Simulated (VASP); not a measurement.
Crystal: NiTe2 (Melonite).

```xyz
3
Lattice="3.8610 0.0000 0.0000 -1.9305 3.3437 0.0000 0.0000 0.0000 5.2970" Properties=species:S:1:pos:R:3 pbc="T T T"
Te    1.9305    1.1146    3.9727
Te    0.0000    2.2291    1.3242
Ni    0.0000    0.0000    0.0000
```

| Quantity | Value |
| --- | --- |
| Program | VASP 6.6.1 |
| Task | single point |
| Functional | PBE |
| Potentials or basis | VASP PAW PBE potentials, release 64 (Te, Ni) |
| Cutoff | 520 eV |
| k mesh | 8 × 8 × 5 |
| Occupations | fermi-dirac, width 0.05 eV |
| Spin | collinear spin, ferromagnetic start |
| Starting moments | [0.0, 0.0, 1.0] μB |

On this cell: pressure 0.9 GPa; largest force 0.017 eV/Å; net moment 0.00 μB per cell; band gap on the k mesh none (metal or under the smearing width).

The same run follows on a disturbed copy (atoms moved at random, drawn with an rms of 0.05 Å):

```
Te Ni
1.0
     3.86100    0.00000    0.00000
    -1.93050    3.34372    0.00000
     0.00000    0.00000    5.29700
Te Ni
2 1
Direct
  0.67467 0.33846 0.75023
  0.32365 0.66880 0.25286
  0.98602 0.00587 0.99499
```

Problem. What does the disturbed cell give?

Solution. The energy (extrapolated to zero smearing) moves by +6.7 meV/atom; pressure 0.9 GPa; largest force 0.544 eV/Å; net moment 0.00 μB per cell; band gap on the k mesh none (metal or under the smearing width).

Forces on the atoms (eV/Å):
```
Te  -0.326  0.051 -0.095
Te  -0.129  0.037 -0.189
Ni   0.455 -0.088  0.284
```

Stress tensor (GPa, compression positive):
```
 1.21 -0.43  0.62
-0.43  1.17 -0.06
 0.62 -0.06  0.28
```

Of two timed runs behind this (PBE single point; inputs of 3 atoms), the shorter took 64 s of wall time and the longer 3.8 min, on one MPI rank of Intel Xeon 6975P-C (Granite Rapids). Launch command: `mpirun -np 1 vasp_std > vasp.out`. The hosts were shared with other jobs, which can slow a run.
